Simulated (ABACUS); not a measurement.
Runs of ABACUS 3.10.1 on SiC (Moissanite 3C). It takes space group F-43m (No. 216, cubic). Conventional cell: a = 4.358 Å, b = 4.358 Å, c = 4.358 Å, α = 90.00°, β = 90.00°, γ = 90.00°. Around Si (site symmetry -43m) lie 4 C at 1.89 Å. C (site symmetry -43m) has 4 Si at 1.89 Å as nearest neighbours. 

| task | level | potentials or basis | cell | k mesh | cutoff (eV) | SCF threshold on the density | eigensolver | symmetry key | max steps of the relaxation | force threshold | mesh quality | gap on the mesh (eV) | pressure (GPa) | relaxed volume (Å³/atom) |
| --- | --- | --- | --- | --- | --- | --- | --- | --- | --- | --- | --- | --- | --- | --- |
| single point | SOGGA | PseudoDojo NC SR 0.4 PBEsol stringent, plane waves | as given | 8 × 8 × 8 | 1116 | 1e-08 | dav | 1 | - | - | not flagged | (b) | -1.6 | - |
| relaxation of cell and atoms | SOGGA | PseudoDojo NC SR 0.4 PBEsol stringent, plane waves | relaxed | 8 × 8 × 8 | 1116 | 1e-08 | dav | 1 | 60 | 0.02 eV/Å | not flagged | 1.13 | 0.0 | (a) |
| single point | PBE | PseudoDojo NC SR 0.4.1 PBE standard, DZP LCAO (the cutoffs set its grid) | as given | 9 × 9 × 9 | 1361 | 1e-07 | scalapack_gvx | 1 | - | - | not flagged | 1.52 | 7.3 | - |
| relaxation of cell and atoms | TASK | SG15 ONCV 1.2 PBE, plane waves | relaxed | 6 × 6 × 6 | 1293 | 1e-08 | dav | 1 | 60 | 0.005 eV/Å | coarse | none | 0.0 | (c) |
| relaxation of cell and atoms | PBE | PseudoDojo NC SR 0.4.1 PBE standard, DZP LCAO (the cutoffs set its grid) | relaxed | 9 × 9 × 9 | 1361 | 1e-07 | genelpa | 1 | 60 | 0.02 eV/Å | not flagged | - | 0.0 | 10.70 |

Alike in all rows: no spin polarisation; smearing fermi-dirac 0.05 eV.

Task: Fill in the values left out.

Result: (a) 10.27; (b) 1.14; (c) 29.37.

Caveats: some runs use coarse meshes; the potentials were made for another functional, which shifts forces and pressure (some runs); the atomic orbitals were generated for these runs and aren't a published set (some runs); the basis of atomic orbitals isn't converged, which shifts pressures, moduli and gaps (some runs); an odd mesh through Γ misses points on the zone boundary, where band edges often lie (some runs); the volume moved by over 15 % (some runs); the volume moved by +184 % from the deposited cell, more than functionals usually miss (some runs).

A gap of «none» marks a metal or a gap under the smearing width.

Wall time of the runs with 2 atoms in the input: PBE band structure, 2.5 s; SOGGA band structure, 4.9 s; PBE cell relaxation, 6.1 s; SOGGA cell relaxation, 6.3 s; TASK cell relaxation, 1.7 min. They ran on 4 MPI ranks of various AMD EPYC and Intel Xeon processors. Launch command of the longest: `OMP_NUM_THREADS=1 mpirun -np 4 abacus > log`. Each time covers all that its run computed. The hosts were shared with other jobs, which can slow a run.
